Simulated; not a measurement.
NbRu: single point with PBEsol

Crystal: NbRu.

```xyz
2
Lattice="3.0000 0.0000 0.0000 0.0000 3.0000 0.0000 0.0000 0.0000 3.3800" Properties=species:S:1:pos:R:3 pbc="T T T"
Ru    1.5000    1.5000    1.6900
Nb    0.0000    0.0000    0.0000
```

```json
{
 "Program": "unnamed code",
 "Task": "single point",
 "Functional": "PBEsol",
 "Potentials or basis": "built-in PAW",
 "Cutoff": "420 eV (not typed: the program's choice for these potentials)",
 "k mesh": "9 × 9 × 8",
 "Occupations": "fermi-dirac, width 0.05 eV",
 "Spin": "no spin polarisation"
}
```

| Property | Result |
| --- | --- |
| Pressure | 4.6 GPa |
| Band gap on the k mesh | none (metal or under the smearing width) |

Stress tensor (GPa, compression positive):
```
5.33 0.00 0.00
0.00 5.33 0.00
0.00 0.00 3.23
```

Levels at points of the mesh, in eV from the Fermi level:
```csv
k point,band 11,band 12,band 13,band 14,band 15,band 16,band 17,band 18
"(0.00, 0.00, 0.00)",-5.68,-2.37,-2.37,-1.34,0.25,1.72,3.85,4.06
"(0.00, 0.00, -0.50)",-3.97,-2.66,-1.65,-1.65,-0.64,0.17,0.63,0.63
```

Wall time 1.5 s on 2 threads of Intel(R) Xeon(R) Platinum 8375C CPU @ 2.90GHz (Ice Lake), on a shared host, peak memory 0.41 GiB.

Caveat: the PAW data sets come from PBE, with cores solved anew for the run's functional, which leaves a small shift of forces and pressure.
